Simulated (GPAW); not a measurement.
Crystal: InP.

```
In P
1.0
     4.16811    0.00000    0.00000
    -2.08406    3.60969    0.00000
     0.00000    0.00000    6.83999
In P
2 2
Direct
  0.33333 0.66667 0.00020
  0.66667 0.33333 0.50020
  0.33333 0.66667 0.37480
  0.66667 0.33333 0.87480
```

Measurements of this composition are mostly on another form, of space group No. 216.

| Item | Value |
| --- | --- |
| Program | GPAW 26.7.0 |
| Task | relaxation of cell and atoms |
| Functional | LDA |
| Potentials or basis | the program's PAW data sets (release 1.2.1) made for this functional |
| Cutoff | 600 eV |
| Basis | pw |
| k mesh | 5 × 5 × 3 |
| Occupations | fermi-dirac, width 0.05 eV |
| Spin | no spin polarisation |

At the start: pressure -2.9 GPa; volume 25.73 Å³/atom.

Q: How do energy, volume and symmetry change on relaxing?

A: Over 3 steps the energy falls by 10.0 meV/atom and the volume is 24.56 Å³/atom (-4.5 %); space group P6_3mc (No. 186, to 0.05 Å).

Step by step:
```
step  energy change (eV)  largest force (eV/Å)  pressure (GPa)  volume (Å³)
   1              0.0000                0.0014           -2.86       102.91
   2             -0.0085                0.0017           -2.57       102.41
   3             -0.0400                0.0032            0.18        98.24
```

Final structure:
```
In P
1.0
     4.10476    0.00000    0.00000
    -2.05238    3.55483    0.00000
     0.00000    0.00000    6.73226
In P
2 2
Direct
  0.33333 0.66667 0.00023
  0.66667 0.33333 0.50023
  0.33333 0.66667 0.37477
  0.66667 0.33333 0.87477
```

Caveat: the real-space grid changes only in steps as the cell moves.

Cost: a run of the LDA cell relaxation behind this (4 atoms in its input) took 61 s on one thread of Arm Neoverse V2. The host was shared, so the time is rough.
